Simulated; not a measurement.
Crystal: BaFeO3.

```
CELL_PARAMETERS angstrom
4.02000 0.00000 0.00000
0.00000 4.02000 0.00000
0.00000 0.00000 4.02000
ATOMIC_POSITIONS crystal
Ba 0.00000 0.00000 0.00000
Fe 0.50000 0.50000 0.50000
O 0.50000 0.00000 0.50000
O 0.00000 0.50000 0.50000
O 0.50000 0.50000 0.00000
```

Base run:

| Property | Result |
| --- | --- |
| Program | unnamed code |
| Functional | r2SCAN |
| Potentials or basis | built-in PAW |
| Cutoff | 500 eV |
| Density cutoff | 2000 eV |
| k mesh | 7 × 7 × 7 |
| Occupations | fermi-dirac, width 0.05 eV |
| Spin | collinear spin, ferromagnetic start |
| Starting moments | [0.0, 3.0, 0.0, 0.0, 0.0] μB |

Its results: band gap on the k mesh none (metal or under the smearing width); pressure -8.5 GPa; net moment 4.00 μB per cell; site moments Ba +0.01; Fe +3.37; O +0.12 μB.

Task: The run is repeated on the same cell with these changes: functional from r2SCAN to LDA; cutoff from 500 eV to 420 eV; density cutoff from 2000 eV to 1680 eV. What comes out?

Result: Band gap on the k mesh none (metal or under the smearing width); pressure -17.3 GPa; net moment 3.83 μB per cell; site moments Ba +0.01; Fe +2.91; O +0.20 μB.

Caveats: a cell with one magnetic atom can't hold antiferromagnetic order, which such compounds often take; semilocal functionals often make such compounds metallic where correlation or magnetic order opens a gap, which also shifts bond lengths; the PAW data sets come from PBE, with cores solved anew for the run's functional, which leaves a small shift of forces and pressure; the magnetic or orbital state may not be the lowest (some runs); so large a pressure means that the cell lies far from this level's equilibrium, or that cutoff or potentials fall short (some runs).

Not every run made on this cell is shown here.

Wall-clock times with 5 atoms in the input: LDA band structure, 5.6 s on 2 threads of Intel Xeon 6975P-C (Granite Rapids); r2SCAN band structure, 14 s on 2 threads of Intel Xeon Platinum 8488C (Sapphire Rapids). Launch command: `dft run input.yaml --threads 2 --pin off --max-ram 5632MiB --backend cpu --events-out ev --progress --plain --runs-dir out`. The times give a sense of scale, and aren't a controlled comparison. The hosts were shared, and the program was a development build.
